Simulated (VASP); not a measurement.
The system is CrN.

```
Cr N
1.0
     0.00000    2.19986    2.19986
     2.19986    0.00000    2.19986
     2.19986    2.19986    0.00000
Cr N
1 1
Cartesian
  3.2998 3.2998 3.2998
  0.0000 0.0000 0.0000
```

The cell comes from a database or a generator and needn't be the stable form of this composition.

- Program: VASP 6.6.1
- Task: relaxation of cell and atoms
- Functional: PBEsol
- Potentials or basis: VASP PAW PBE potentials, release 64 (Cr_pv, N)
- Cutoff: 600 eV
- k mesh: 8 × 8 × 8
- Occupations: fermi-dirac, width 0.05 eV
- Spin: collinear spin, ferromagnetic start
- Starting moments: [3.0, 0.0] μB

At the start: pressure -9.7 GPa; volume 10.65 Å³/atom.

Task: How do energy, volume and symmetry change on relaxing?

Result: Over 3 steps the energy falls by 17.2 meV/atom and the volume is 10.12 Å³/atom (-4.9 %); space group F-43m (No. 216, to 0.05 Å); moment 1.65 μB per cell.

Step by step:
```
step  energy change (eV)  largest force (eV/Å)  pressure (GPa)  volume (Å³)
   1              0.0000                0.0000           -9.73        21.29
   2             -0.0056                0.0000           10.89        19.36
   3             -0.0344                0.0000           -0.03        20.24
```

Final structure:
```
Cr N
1.0
     0.00000    2.16304    2.16304
     2.16304    0.00000    2.16304
     2.16304    2.16304    0.00000
Cr N
1 1
Direct
  0.75000 0.75000 0.75000
  0.00000 0.00000 0.00000
```

Caveat: the PAW data sets were made with another functional, which shifts forces and pressure a little; a cell with one magnetic atom can't hold antiferromagnetic order, which such compounds often take.

Timing: the PBEsol cell relaxation behind this (2 atoms in its input) needed 72 s on one MPI rank of Intel Xeon Platinum 8259CL (Skylake/Cascade Lake). The command was `mpirun -np 1 vasp_std > vasp.out`. The host was shared, so the time is rough.
